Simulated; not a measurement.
Simulated. Plane-wave DFT: natural occupations of the f shells on orthogonalised atomic orbitals at the end of the run, rising, by spin; atoms or cell relaxed as the task says.

```
cell
1.0
     0.0000   -8.1704    0.0000
     8.1704    0.0000    0.0000
    -4.0852    4.0852    6.9133
Dy Sr Cl F
1 7 8 8
Direct
  0.6496 0.8974 0.7983
  0.1492 0.8985 0.7981
  0.6492 0.3985 0.7981
  0.1494 0.3987 0.7986
  0.6008 0.3497 0.2010
  0.1005 0.3497 0.2010
  0.6008 0.8500 0.2009
  0.1005 0.8500 0.2009
  0.3253 0.5746 0.6450
  0.8200 0.5746 0.6450
  0.3252 0.0694 0.6445
  0.8196 0.0695 0.6445
  0.4300 0.6790 0.3596
  0.9278 0.6770 0.3553
  0.4276 0.1770 0.3550
  0.9298 0.1791 0.3593
  0.2499 0.2491 0.9995
  0.7501 0.2446 0.0009
  0.2500 0.7493 0.9997
  0.7491 0.7515 0.9987
  0.5038 0.9976 0.9971
  0.9958 0.9976 0.9983
  0.5001 0.4992 0.9997
  0.9999 0.4992 0.9998
```

Starting moments (μB): Dy 5; others 0.

- cell charge: 1 e
- spin: collinear
- scf start: searched state
- lower state search: off
- functional: PBEsol
- wave cutoff: 420 eV
- k mesh: 2, 2, 2
- k shift: 0, 0, 0 mesh steps
- gaussian smearing: 0.02 eV
- task: relax atoms

```tsv
hubbard element	hubbard shell	hubbard u eff (eV)
Dy	f	6
```

Q: How are the f shells occupied at the end?

A: 

```json
{"shell atom": "1", "shell element": "Dy", "shell spin": "up", "shell occupation 1 (e)": "0.99", "shell occupation 2 (e)": "1", "shell occupation 3 (e)": "1", "shell occupation 4 (e)": "1", "shell occupation 5 (e)": "1", "shell occupation 6 (e)": "1", "shell occupation 7 (e)": "1"}
{"shell atom": "1", "shell element": "Dy", "shell spin": "down", "shell occupation 1 (e)": "0.01", "shell occupation 2 (e)": "0.01", "shell occupation 3 (e)": "0.01", "shell occupation 4 (e)": "0.01", "shell occupation 5 (e)": "0.01", "shell occupation 6 (e)": "1", "shell occupation 7 (e)": "1"}
```

Caveats: open f or d shells may hold a state above the lowest; the supercell is small; a known weakness of the program can leave open 4f or 5f shells on a higher state.

Run times: 5 timed runs behind this took 2.9 to 63 s of wall time each (median 5.3 s), on 8 threads of Intel Xeon Platinum 8488C (Sapphire Rapids). For example: PBEsol single point (24 atoms), 2.9 s; PBEsol cell relaxation (6 atoms), 5.3 s; PBEsol phonon run, 16 s; PBEsol+U relaxation (24 atoms), 63 s. Launch command: `dft run input.yaml --threads 8 --pin off --max-ram 14336MiB --backend cpu --events-out ev --progress --plain --runs-dir out`. The times give a sense of scale, and aren't a controlled comparison. The hosts were shared, so the times are rough. The program was a development build.
